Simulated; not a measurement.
Zone-centre modes in Ba₂ScNbO₆

Level of theory: DFT PBE, scalar-relativistic, plane waves, PAW. Settings: plane waves to 420 eV, k-mesh 6×6×6 (Γ-centred), Gaussian smearing 0.05 eV. No spin polarisation.

The starting cell (relaxed at this level; it needn't be the usual structure):

```yaml
crystal:
  lattice:
    - [0.00000, 4.14302, 4.14302]
    - [4.14302, 0.00000, 4.14302]
    - [4.14302, 4.14302, 0.00000]
  atoms:
    - { symbol: Ba, position: [0.25000, 0.25000, 0.25000] }
    - { symbol: Ba, position: [0.75000, 0.75000, 0.75000] }
    - { symbol: Sc, position: [0.50000, 0.50000, 0.50000] }
    - { symbol: Nb, position: [0.00000, 0.00000, 0.00000] }
    - { symbol: O, position: [0.75716, 0.24284, 0.24284] }
    - { symbol: O, position: [0.24284, 0.75716, 0.75716] }
    - { symbol: O, position: [0.24284, 0.75716, 0.24284] }
    - { symbol: O, position: [0.75716, 0.24284, 0.75716] }
    - { symbol: O, position: [0.24284, 0.24284, 0.75716] }
    - { symbol: O, position: [0.75716, 0.75716, 0.24284] }
```

Harmonic modes by finite displacements of 0.02 Å, without the LO–TO term.

**Question.** At this geometry, is the structure stable against these modes?

**Answer.** Yes: no mode is imaginary beyond 10 cm⁻¹, and only the three translations lie near zero.

**Question.** List the wavenumbers in cm⁻¹.

**Answer.** 0, 0, 0, 88, 88, 88, 105, 105, 105, 114, 114, 114, 189, 189, 189, 223, 223, 223, 335, 335, 335, 384, 384, 384, 472, 472, 481, 481, 481, 762.

Cost: 1 run of about 2.9 core-minutes, on Arm Neoverse V1 (shared hosts).